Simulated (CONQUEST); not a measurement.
The system is SnS.

```
Sn S
1.0
     3.98700    0.00000    0.00000
     0.00000    4.33400    0.00000
     0.00000    0.00000   11.20000
Sn S
4 4
Direct
  0.75044 0.87357 0.87733
  0.25581 0.37851 0.61899
  0.74607 0.62687 0.38143
  0.25227 0.11504 0.11992
  0.74190 0.52677 0.15252
  0.24503 0.01606 0.34550
  0.73995 0.96751 0.64773
  0.26062 0.48079 0.85623
```

The cell isn't the ideal one: atoms moved at random, drawn with an rms of 0.05 Å.

Program: CONQUEST 1.3. Alike in all runs: task single point; level PBE; no spin polarisation; cell atoms moved at random, drawn with an rms of 0.05 Å; k mesh 7 × 6 × 3; smearing fermi-dirac 0.05 eV. Hardware: 1 thread of Intel(R) Xeon(R) 6975P-C (Granite Rapids), on a shared host.

Task: Order these runs on this cell by their wall time, lowest first.
A. potentials or basis PseudoDojo NC PBE, DZP, multi-site functions of range 12 bohr, grid cutoff 120 Ha
B. potentials or basis PseudoDojo NC PBE, SZ, grid cutoff 120 Ha
C. potentials or basis PseudoDojo NC PBE, SZP, grid cutoff 120 Ha

Result: B (20 s), C (55 s), A (160 s).

Caveats: the atomic basis is small (some runs); multi-site functions contract the basis, which raises the energy a little and makes forces and stress less exact (some runs).
